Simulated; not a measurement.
The system is TlFe2S2.

```xyz
5
Lattice="-1.8130 1.8130 7.2645 1.8130 -1.8130 7.2645 1.8130 1.8130 -7.2645" Properties=species:S:1:pos:R:3 pbc="T T T"
Tl    0.0000    0.0000    0.0000
Fe    1.8130    0.0000    3.6322
Fe    0.0000    1.8130    3.6322
S     0.0000    0.0000    5.1246
S     0.0000    0.0000    9.4043
```

The cell comes from a database or a generator and needn't be the stable form of this composition.

```yaml
Program: an electronic-structure code
Task: relaxation of cell and atoms
Functional: r2SCAN
Dispersion: D4
Potentials_or_basis: built-in PAW
Cutoff: "500 eV (not typed: the program's choice for these potentials)"
k_mesh: 7 × 7 × 7
Occupations: fermi-dirac, width 0.05 eV
Spin: collinear spin, ferromagnetic start
Starting_moments: "[0.0, 3.0, 3.0, 0.0, 0.0] μB"
```

At the start: volume 19.10 Å³/atom.

Problem. How do energy, volume and symmetry change on relaxing?

Solution. It ends after 8 steps and the volume is 19.77 Å³/atom (+3.5 %); space group I4/mmm (No. 139, to 0.05 Å); moment 7.00 μB per cell.

Step by step:
```tsv
step	energy change (eV)	largest force (eV/Å)	volume (Å³)
1	0.0000	0.3958	95.51
2	-0.0448	0.1867	95.66
3	-0.0803	0.1909	98.26
4	-0.0819	0.0495	99.43
5	-0.0846	0.0070	98.95
6	-0.0848	0.0058	98.80
7	-0.0848	0.0002	98.84
8	-0.0864	0.0000	98.84
```

Final structure:
```cif
data_structure
_symmetry_space_group_name_H-M 'P 1'
_symmetry_Int_Tables_number 1
_cell_length_a 7.5078
_cell_length_b 7.5078
_cell_length_c 7.5078
_cell_angle_alpha 151.066
_cell_angle_beta 151.066
_cell_angle_gamma 41.379
_cell_volume 98.84
loop_
_atom_site_label
_atom_site_type_symbol
_atom_site_fract_x
_atom_site_fract_y
_atom_site_fract_z
_atom_site_occupancy
Tl1 Tl 0.00000 0.00000 0.00000 1
Fe1 Fe 0.25000 0.75000 0.50000 1
Fe2 Fe 0.75000 0.25000 0.50000 1
S1 S 0.35385 0.35385 0.00000 1
S2 S 0.64615 0.64615 0.00000 1
```

Caveat: the magnetic or orbital state may not be the lowest; the plane-wave basis is chosen anew once the cell has moved, so the energies of steps on either side of that aren't comparable; only a ferromagnetic start was run, and an antiferromagnetic order may lie lower in energy; pairwise dispersion overbinds metals, which lowers pressure and volume; the PAW data sets come from PBE, with cores solved anew for the run's functional, which leaves a small shift of forces and pressure.

Run time: the r2SCAN+D4 cell relaxation behind this (5 atoms in its input) took 5.1 min of wall time on 2 threads of Intel Xeon at 2.7 GHz, with a peak memory of 0.87 GiB. Command: `dft run input.yaml --threads 2 --pin off --max-ram 5632MiB --backend cpu --events-out ev --progress --plain --runs-dir out`. The host was shared with other jobs. The program was a development build.
